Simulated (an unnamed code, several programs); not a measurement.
LuF₃ (P-3m1) from a database of computed structures, relaxed with r2SCAN in the unnamed code (plane waves, PAW): space group P-3m1 (No. 164), trigonal; conventional cell a = 3.866 Å, c = 4.268 Å, 13.81 Å³ an atom. Lu is surrounded by 8 F at 2.13–2.28 Å; F is surrounded by 3 Lu at 2.28 Å; F is surrounded by 2 Lu at 2.13 Å. The cell was then scaled with its shape and fractional coordinates held, which makes it stiffer than a relaxed compression. Calculated for a static, non-magnetic cell.

| V (Å³/atom) | E (meV/atom) |
| --- | --- |
| 12.981 | 21.59 |
| 13.395 | 5.15 |
| 13.809 | 0.00 |
| 14.638 | 17.04 |

**Question.** Pass a cubic E = c₀ + c₁u + c₂u² + c₃u³, with u = V − 13.706 Å³, through these points.

**Answer.** c₀ = 0.32, c₁ = -6.047, c₂ = 29.337, c₃ = -3.8571 (meV and Å³).

**Question.** Where is the minimum, and what bulk modulus follows?

**Answer.** dE/du = 0 at u = +0.105, so V₀ = 13.81 Å³. B = V₀ d²E/dV² = 13.81 × (2c₂ + 6c₃u) = 13.81 × 56.238 = 777 meV/Å³, and 1 meV/Å³ is 0.16022 GPa: 124 GPa. A third-order Birch-Murnaghan fit to all five points gives 13.81 Å³ and 123 GPa.

**Question.** Predict the energy and the pressure at the withheld volume, 14.223 Å³.

**Answer.** With u = +0.517: E ≈ 4.50 meV and P = −dE/dV ≈ -3.40 GPa. The run gives 4.46 meV and, from its stress, -3.38 GPa.

Timing: 5 of the runs behind this (r2SCAN single point; inputs of 4 atoms) needed 4 to 4.5 s of wall time each (median 4.4 s), on 2 threads of Arm Neoverse V1. Launch command: `dft run input.yaml --threads 2 --pin off --max-ram 2764MiB --backend cpu --events-out ev --progress --plain --runs-dir out`. The hosts were shared, so the times are rough. The unnamed code was a development build.
